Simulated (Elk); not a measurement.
## Which element?

Cell vectors (Å):

```
0.0000 3.4100 3.4100
3.4100 0.0000 3.4100
3.4100 3.4100 0.0000
```

```
atom       a       b       c
   X  0.0000  0.0000  0.0000
  Te  0.5000  0.5000  0.5000
```

The calculation used TB-mBJ, all-electron APW+lo in Elk 11.2.3 with local patches, scalar-relativistic. k mesh 12×12×12, line width of 0.136 eV, RKmax 7.5.

Independent-particle optical response of a crystal from Kohn-Sham bands on the k mesh, Lorentzian lines, no local fields or excitons; Cartesian axes as in the cell vectors.

- Line width: 0.1361 eV
- Further gaussian width: 0.3 eV

| photon energy (eV) | dielectric imag xx |
| --- | --- |
| 0.8 | 0.05 |
| 1.6 | 0.16 |
| 2.4 | 1.15 |
| 3.2 | 3.04 |
| 4 | 4.59 |
| 4.8 | 7.02 |
| 5.6 | 7.91 |
| 6.4 | 7.16 |
| 7.2 | 5.08 |
| 8 | 2.58 |
| 8.8 | 2.04 |
| 9.6 | 1.22 |
| 10.4 | 0.82 |
| 11.2 | 1.27 |
| 12 | 1.21 |
| 12.8 | 1.03 |
| 13.6 | 0.76 |
| 14.4 | 0.92 |
| 15.2 | 1.06 |
| 16 | 1.38 |
| 16.8 | 1.88 |
| 17.6 | 2.33 |
| 18.4 | 1.82 |
| 19.2 | 0.7 |
| 20 | 0.71 |

All X atoms are one element. Which one was computed?

Ba; the crystal is BaTe (Fm-3m).

Limits of these numbers: this read-out of Elk was held against a second program or published values on a few crystals only; TB-mBJ has no energy functional, levels alone carry meaning; spectra summed at the mesh points alone.

Timing: the Elk run behind this (2 atoms in its input) needed 19 s (wall time) on one thread of Arm Neoverse V1. The command was `OMP_NUM_THREADS=1 elk`. The host was shared, so the time is rough.
